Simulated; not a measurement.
## NbSn₂: the relaxed cell by functional

The starting cell, a database entry at a slightly rescaled volume:

```xyz
12
Lattice="0.0000 5.5887 0.0000 0.0000 -2.7943 9.4946 4.9043 2.7943 0.0000" Properties=species:S:1:pos:R:3 pbc="T T T"
Sn    1.6581    5.5887    0.0000
Sn    3.2461    2.7943    0.0000
Sn    0.7940    1.3972    4.7473
Sn    4.1103    1.3972    4.7473
Nb    0.0000    0.0000    2.4080
Nb    0.0000    2.7943    7.0866
Nb    2.4521    1.3972    2.3393
Nb    2.4521    1.3972    7.1553
Sn    0.0000    0.0000    7.9288
Sn    0.0000    2.7943    1.5659
Sn    2.4521    4.1915    6.3132
Sn    2.4521    4.1915    3.1815
```

Atoms and cell were relaxed at zero pressure with plane-wave PAW DFT (one set of PAW datasets, made under PBE, for all functionals; 420 eV, r2SCAN 500 eV; 4×4×4 Γ-centred mesh, fermi-dirac occupations of width 0.020 eV; no spin polarisation, no spin-orbit coupling, no dispersion correction), keeping the symmetry (Fddd, No. 70).

Q: Which functional gives the smallest cell, and how wide is the spread?

A: The relaxed conventional cells:

| functional | a (Å) | b (Å) | c (Å) | volume (Å³/atom) | formation energy (eV/atom) |
| --- | --- | --- | --- | --- | --- |
| LDA | 5.597 | 9.727 | 18.903 | 21.44 | -0.182 |
| PBEsol | 5.643 | 9.783 | 19.069 | 21.93 | -0.181 |
| PBE | 5.731 | 9.891 | 19.340 | 22.84 | -0.124 |
| r2SCAN | 5.720 | 9.852 | 19.222 | 22.57 | -0.106 |

LDA gives the smallest volume and PBE the largest, 6.5 % more, the usual order, since LDA overbinds and PBE's gradient terms loosen the lattice. PBEsol lies 2.3 % and r2SCAN 5.3 % over LDA. The formation energies span 0.08 eV an atom.

Caveats: each relaxation keeps the start's symmetry, so a distorted cell may lie lower; computed cells are at 0 K with fixed nuclei; formation energies are at zero smearing against the elements' usual phases under the same functional, gases as free molecules, uncorrected.

Cost: 5 timed runs behind this (inputs of 12 atoms) took 38 to 92 s of wall time each (median 54 s), on 4 threads of Intel Xeon Platinum 8375C (Ice Lake). Launch command: `dft run input.yaml --threads 4 --pin off --max-ram 10240MiB --backend cpu --events-out ev --progress --plain --runs-dir out`. The hosts were shared with other jobs. The program was a development build.
